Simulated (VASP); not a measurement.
Crystal: GaAs.

```xyz
4
Lattice="3.9936 0.0000 0.0000 -1.9968 3.4586 0.0000 0.0000 0.0000 6.5861" Properties=species:S:1:pos:R:3 pbc="T T T"
As    1.9968    1.1529    5.7564
As    0.0000    2.3057    2.4633
Ga    1.9968    1.1529    3.2929
Ga    0.0000    2.3057    6.5860
```

Measurements of this composition are mostly on another form, of space group No. 216.

| Property | Result |
| --- | --- |
| Program | VASP 6.6.1 |
| Task | relaxation of cell and atoms |
| Functional | PBE |
| Dispersion | D3 |
| Potentials or basis | VASP PAW PBE potentials, release 64 (As, Ga_d) |
| Cutoff | 600 eV |
| k mesh | 8 × 8 × 4 |
| Occupations | fermi-dirac, width 0.05 eV |
| Spin | no spin polarisation |

At the start: pressure 1.5 GPa; volume 22.74 Å³/atom.

Task: Where does the relaxation end?

Result: Over 3 steps the energy falls by 2.3 meV/atom and the volume is 23.25 Å³/atom (+2.2 %); space group P6_3mc (No. 186, to 0.05 Å).

The path:
```csv
step,energy change (eV),largest force (eV/Å),pressure (GPa),volume (Å³)
1,0.0000,0.0223,1.51,90.97
2,-0.0079,0.0094,-0.53,93.81
3,-0.0093,0.0003,0.00,92.99
```

Final structure:
```xyz
4
Lattice="4.0231 0.0000 0.0000 -2.0116 3.4841 0.0000 0.0000 0.0000 6.6343" Properties=species:S:1:pos:R:3 pbc="T T T"
As    2.0116    1.1614    5.7977
As    0.0000    2.3227    2.4806
Ga    2.0116    1.1614    3.3178
Ga    0.0000    2.3227    0.0007
```

The PBE+D3 cell relaxation behind this (4 atoms in its input) took 3.6 min (wall time) on one MPI rank of Intel Xeon Platinum 8488C (Sapphire Rapids). The command was `mpirun -np 1 vasp_std > vasp.out`. The host was shared, so the time is rough.
